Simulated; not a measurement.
## One structure, 3 elements: SiSe, SnSe, PbSe

Plane-wave DFT with scalar-relativistic PAW potentials, cutoff 500 eV, Γ-centred meshes chosen by cell and gap, Gaussian smearing with energies taken to zero width. Every cell was relaxed (cell and atoms) in a run of its own, within the symmetry of its start. Functional: r2SCAN.

All members share space group F-43m and the same sites; only the element on one set of sites changes (Si, Sn, Pb). Members needn't be the stable form of their composition. Energies over the elements, where given, are against the elements' standard states in the same functional (H₂, N₂, O₂ and halogens uncorrected, Hg as a solid). The first member:

Space group F-43m (No. 216). a = 6.110 Å, b = 6.110 Å, c = 6.110 Å, α = 90.00°, β = 90.00°, γ = 90.00°
```tsv
atom	site	symmetry	x	y	z
Si	4a	-43m	0.0000	0.0000	0.0000
Se	4d	-43m	0.2500	0.2500	0.7500
```

| compound | V (Å³/atom) | a (Å) | gap on mesh (eV) | energy over elements (eV/atom) |
| --- | --- | --- | --- | --- |
| SiSe | 28.52 | 6.110 | 0.00 | 0.529 |
| PbSe | 40.14 | 6.848 | 0.79 | -0.430 |

Problem. Predict the member with Sn.

Solution. V (Å³/atom) 38.09, a (Å) 6.729, gap on mesh (eV) 0.12, energy over elements (eV/atom) -0.116. Interpolating linearly in period between Si and Pb would give 36.27 Å³/atom (4.8 % too small), with -0.111 eV/atom over the elements. Over the whole series the volume grows at each step down the group; a gap opens only for Sn, Pb (gaps under about 0.1 eV aren't resolved; a zero can be real, or an error of the semilocal functional, which closes small gaps); binding against the elements strengthens.

Spin-orbit coupling is left out, which matters for the bands of heavy elements. Spin polarisation was left out, and a magnetic state may lie lower. For Tl, Pb and Bi spin-orbit coupling shifts energies too.

Time and hardware: 7 timed runs behind this needed 3 to 74 s of wall time each (median 20 s), on one thread of various AMD EPYC and Arm Neoverse processors (where recorded). Launch command of the longest: `dft run input.yaml --threads 1 --pin off --max-ram 2560MiB --backend cpu --events-out ev --progress --plain --runs-dir out`. Some hosts were shared with other jobs. The program was a development build.
